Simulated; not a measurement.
Ba$_{2}$BiSbO$_{6}$ (R-3), frozen normal mode

The calculation used DFT PBEsol, scalar-relativistic, plane waves, PAW. Settings: plane waves to 420 eV, k-mesh 6×6×6 (Γ-centred), Gaussian smearing 0.05 eV. Spin–orbit coupling is left out, which can shift energies with elements as heavy as these. No spin polarisation. Energies are free energies at this smearing, counted from the undisturbed cell; pressure is positive in compression.

Zero of the scan (relaxed at this level; it needn't be the usual structure):

```xyz
10
Lattice="3.0347 1.7521 4.8749 -3.0347 1.7521 4.8749 0.0000 -3.5042 4.8749" Properties=species:S:1:pos:R:3 pbc="T T T"
Ba    0.0000    0.0000    3.6794
Ba    0.0000    0.0000   10.9453
Sb    0.0000    0.0000    7.3123
Bi    0.0000    0.0000    0.0000
O     0.3333    1.6098    8.4667
O    -1.5608   -0.5163    8.4667
O     1.2275   -1.0935    8.4667
O    -0.3333   -1.6098    6.1580
O     1.5608    0.5163    6.1580
O    -1.2275    1.0935    6.1580
```

A zone-centre mode of this cell is frozen in: each atom moves by x times its row below, so x is the largest displacement.
```
atom ux uy uz
 Ba1   0.000   0.000  -1.000
 Ba2   0.000   0.000   1.000
 Sb3   0.000   0.000   0.000
 Bi4   0.000   0.000   0.000
  O5  -0.042   0.116  -0.150
  O6  -0.080  -0.094  -0.150
  O7   0.122  -0.022  -0.150
  O8   0.042  -0.116   0.150
  O9   0.080   0.094   0.150
 O10  -0.122   0.022   0.150
```

| x (Å) | ΔE (meV/cell) |
| --- | --- |
| -0.3000 | 445.4 |
| -0.2250 | 231.4 |
| -0.1500 | 96.2 |
| -0.0750 | 22.9 |
| 0.0000 | 0.0 |
| 0.0750 | 21.8 |
| 0.1500 | 87.7 |
| 0.2250 | 202.1 |
| 0.2625 | 280.3 |
| 0.3000 | 374.2 |

(1) Predict the pressure (GPa) at each point.

## Answers

(1)
```csv
x (Å),pressure (GPa)
-0.3000,2.8
-0.2250,1.6
-0.1500,0.8
-0.0750,0.3
0.0000,0.0
0.0750,0.0
0.1500,0.3
0.2250,0.8
0.2625,1.1
0.3000,1.5
```

Cost: 10 runs of about 2 core-minutes in all, on Intel Xeon 6975P-C (Granite Rapids) (shared hosts).